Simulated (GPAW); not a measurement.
The system is BaPbO3.

```xyz
5
Lattice="4.3622 0.0000 0.0000 0.0000 4.3622 0.0000 0.0000 0.0000 4.3622" Properties=species:S:1:pos:R:3 pbc="T T T"
Pb    0.0000    0.0000    0.0000
Ba    2.1811    2.1811    2.1811
O     2.1811    0.0000    0.0000
O     0.0000    0.0000    2.1811
O     0.0000    2.1811    0.0000
```

The cell comes from a database or a generator and needn't be the stable form of this composition.

Base run:

| Property | Result |
| --- | --- |
| Program | GPAW 26.7.0 |
| Functional | PBEsol |
| Potentials or basis | PAW data sets generated in the run's folder for this functional |
| Cutoff | 800 eV |
| Basis | pw |
| k mesh | 6 × 6 × 6 |
| Occupations | fermi-dirac, width 0.05 eV |
| Spin | no spin polarisation |

Its results: pressure -5.9 GPa.

Q: The run is repeated on the same cell with these changes: functional from PBEsol to r2SCAN; potentials or basis from PAW data sets generated in the run's folder for this functional to GPAW PAW data sets (gpaw-data 1.2.1). What comes out?

A: Pressure -5.3 GPa.

Caveats: the PAW data sets were made with another functional, which shifts forces and pressure a little (some runs).

Not every run made on this cell is shown here.

Wall-clock times with 5 atoms in the input: PBEsol single point, 55 s on one thread of Arm Neoverse V2; r2SCAN band structure, 15 min on one thread of Arm Neoverse V1. This isn't a like-for-like benchmark. The hosts were shared with other jobs.
